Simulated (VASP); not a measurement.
Crystal: WO3.

```
W O
1.0
     5.30310    0.00000    0.00000
     0.00000    5.30310    0.00000
     0.00000    0.00000    3.93480
W O
2 6
Direct
  0.00000 0.50000 0.06640
  0.50000 0.00000 0.93360
  0.00000 0.50000 0.50600
  0.50000 0.00000 0.49400
  0.25000 0.25000 0.00000
  0.75000 0.25000 0.00000
  0.75000 0.75000 0.00000
  0.25000 0.75000 0.00000
```

Base run:

- Program: VASP 6.6.1
- Functional: revPBE
- Potentials or basis: VASP PAW PBE potentials, release 64 (W_sv, O)
- Cutoff: 520 eV
- k mesh: 4 × 4 × 5
- Occupations: fermi-dirac, width 0.05 eV
- Spin: no spin polarisation

Its results: band gap on the k mesh 0.65 eV, indirect (least direct gap 0.65 eV); pressure 12.1 GPa; largest force 1.530 eV/Å.

Q: After a change of settings the same cell gave: band gap on the k mesh 0.54 eV, indirect (least direct gap 0.55 eV); pressure 4.6 GPa; largest force 1.402 eV/Å. Which change was it?
A. functional from revPBE to PBEsol
B. functional from revPBE to PBE
C. functional from revPBE to RPBE
D. functional from revPBE to LDA; potentials or basis from VASP PAW PBE potentials, release 64 (W_sv, O) to VASP PAW LDA potentials, release 64 (W_sv, O)

A: A.

PBEsol binds more tightly than revPBE, so the same cell stands under less pressure.

Caveats: the PAW data sets were made with another functional, which shifts forces and pressure a little; spin-orbit coupling is left out, which moves the levels of the heavy elements; the cell was measured hot, at 1200 K.

Wall times with 8 atoms in the input: LDA band structure, 4.9 min; PBE band structure, 5.2 min; PBEsol band structure, 5.5 min; revPBE band structure, 5.8 min; RPBE band structure, 6.1 min. They ran on one MPI rank of Intel Xeon Platinum 8259CL (Skylake/Cascade Lake). Launch command: `mpirun -np 1 vasp_std > vasp.out`. The times give a sense of scale, and aren't a controlled comparison. The hosts were shared with other jobs.
